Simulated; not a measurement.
TiNb: a run of the program with trial settings.

```yaml
crystal:
  lattice:
    - [1.64100443, -2.31804545, 0.0]
    - [1.64100443, 2.31804545, 0.0]
    - [0.0, 0.0, 4.64594597]
  atoms:
    - { symbol: Ti, position: [0.5, 0.5, 0.5] }
    - { symbol: Nb, position: [0.0, 0.0, 0.0] }
basis:
  ecutwfc: 420
kpoints:
  mp_grid: { grid: [6, 6, 4] }
  band_path: { path: [[0, 0, 0], [0.5, 0, 0], [0.5, 0.5, 0.5]], npoints: 8 }
hamiltonian:
  xc: pbesol
  dispersion: d4
scf:
  occupations: { method: gaussian, width: 0.1 }
output:
  forces: true
  stress: true
  eigenvalues: true
```

Command:

```bash
dft run input.yaml --threads 1 --pin off --max-ram 1331MiB --backend cpu --events-out ev --progress --plain --runs-dir out
```

Output, shortened (HF is the Harris–Foulkes energy, dr2 the density residual in eV):

```text
Pseudopotential: Ti, paw, valence charge 12, recommended cutoff 420 eV (normal)
Pseudopotential: Nb, paw, valence charge 13, recommended cutoff 420 eV (normal)
Crystal: 2 atoms, lattice volume = 35.346 Å³
Basis set: ecut = 420 eV, 709 PW (Γ), exchange–correlation on 40×40×64 points (8 copies of the dense FFT grid, shifted against one another)
Bands: 17, of which v1, the nominal top of the filled ones, is band 13 counted from 1 (12 counted from 0)
Symmetry: 8 space group operations
Space group: Cmmm (ITA 65), of the structure as read, at distance tolerance 3.3e-5 Å
k-points: 39 of 144
PAW frozen core: Ti, regenerated for the run's functional, and the local potential with it (the file was generated under x = pbe(κ = 0.804, μ = 0.2195), c = pbe(β = 0.0667))
PAW frozen core: Nb, regenerated for the run's functional, and the local potential with it (the file was generated under x = pbe(κ = 0.804, μ = 0.2195), c = pbe(β = 0.0667))
Initial density: superposition of atomic densities, corrected by the library's trained network
SCF iter   1: HF=-6969.537071 eV  Δρ=8.77e-3  dr2=2.84e-2
SCF iter   2: HF=-6969.533189 eV  Δρ=4.89e-3  dr2=1.01e-2
SCF iter   3: HF=-6969.531637 eV  Δρ=4.67e-4  dr2=1.11e-4
SCF iter   4: HF=-6969.531628 eV  Δρ=2.22e-4  dr2=6.18e-5
SCF iter   5: HF=-6969.531611 eV  Δρ=7.12e-5  dr2=3.48e-6
SCF iter   6: HF=-6969.531610 eV  Δρ=2.54e-5  dr2=5.80e-7
SCF iter   7: F=-6969.531610 eV  HF=-6969.531610 eV  Δρ=4.77e-6  dr2=1.62e-8
SCF 1 converged in 7 iterations: F = -6969.531610 eV  dr2 = 1.62e-8
SCF converged after 7 iterations
Free energy (F): -6969.531610 eV
E sigma→0 (E₀):  -6969.520216 eV
Entropy (-TS):   -0.022789 eV (-11.394 meV/atom)
Fermi energy:    15.407898 eV
--- Forces (eV/Å), atoms counted from 1 ---
  atom   1  Ti    -0.00000000     0.00000000     0.00000000
  atom   2  Nb    -0.00000000     0.00000000     0.00000000
--- Stress (GPa, compression-positive) ---
       -6.959850       0.000000       0.000000
        0.000000      -7.590153       0.000000
        0.000000       0.000000      -7.521939
  P = ⅓ Tr σ = -7.3573 GPa (-73.573 kbar)
```

The inputs are trials, many of them unsound on purpose. Their numbers show the effect of the settings and aren't properties of the material.

Wall-clock times with 2 atoms in the input: PBE single point, 3 s; PBEsol+D4 single point, 4.9 s. They ran on one thread (processor not recorded). The times give a sense of scale, and aren't a controlled comparison. The program was a development build.
